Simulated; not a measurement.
All numbers below come from DFT PBE, scalar-relativistic, plane waves, PAW.

Plane waves to 420 eV, a k mesh through Γ of 10×6×8 on the computed 8-atom cell and Gaussian smearing (0.10 eV); no spin polarisation.

```yaml
crystal:
  lattice:
    - [3.61514, 0.00000, 0.00000]
    - [0.00000, 6.45396, 0.00000]
    - [0.00000, 0.00000, 4.65811]
  atoms:
    - { symbol: Ti, position: [0.00000, 0.50000, 0.98636] }
    - { symbol: Ti, position: [0.50000, 0.50000, 0.51443] }
    - { symbol: Ti, position: [0.50000, 0.00000, 0.51612] }
    - { symbol: Ti, position: [0.00000, 0.00000, 0.98779] }
    - { symbol: Si, position: [0.00000, 0.75883, 0.61831] }
    - { symbol: Si, position: [0.00000, 0.24117, 0.61831] }
    - { symbol: Si, position: [0.50000, 0.29217, 0.08234] }
    - { symbol: Si, position: [0.50000, 0.70783, 0.08234] }
```

**Question.** Is this geometry at equilibrium? Which atom feels the largest force?

**Answer.** It isn't. Atom 7 (Si) feels (0.00, -4.06, -0.64) eV/Å, 4.113 eV/Å in size, and symmetry-related atoms feel the same size.

**Question.** Give all forces and the stress.

**Answer.**
```json
{"atom": "Ti1", "Fx": "0.000", "Fy": "0.000", "Fz": "0.849"}
{"atom": "Ti2", "Fx": "0.000", "Fy": "0.000", "Fz": "1.873"}
{"atom": "Ti3", "Fx": "0.000", "Fy": "0.000", "Fz": "-0.933"}
{"atom": "Ti4", "Fx": "0.000", "Fy": "0.000", "Fz": "3.863"}
{"atom": "Si5", "Fx": "0.000", "Fy": "-0.921", "Fz": "-2.184"}
{"atom": "Si6", "Fx": "0.000", "Fy": "0.921", "Fz": "-2.184"}
{"atom": "Si7", "Fx": "0.000", "Fy": "-4.062", "Fz": "-0.642"}
{"atom": "Si8", "Fx": "0.000", "Fy": "4.062", "Fz": "-0.642"}
```
Stress (GPa, compression positive):
```
26.59  0.00  0.00
 0.00 44.31  0.00
 0.00  0.00 18.80
```

Cost: the PBE single point behind this (8 atoms in its input) needed 41 s on one thread (processor not recorded). Launch command: `dft run input.yaml --threads 1 --pin off --max-ram 2560MiB --backend cpu --events-out ev --progress --plain --runs-dir out`. The program was a development build.
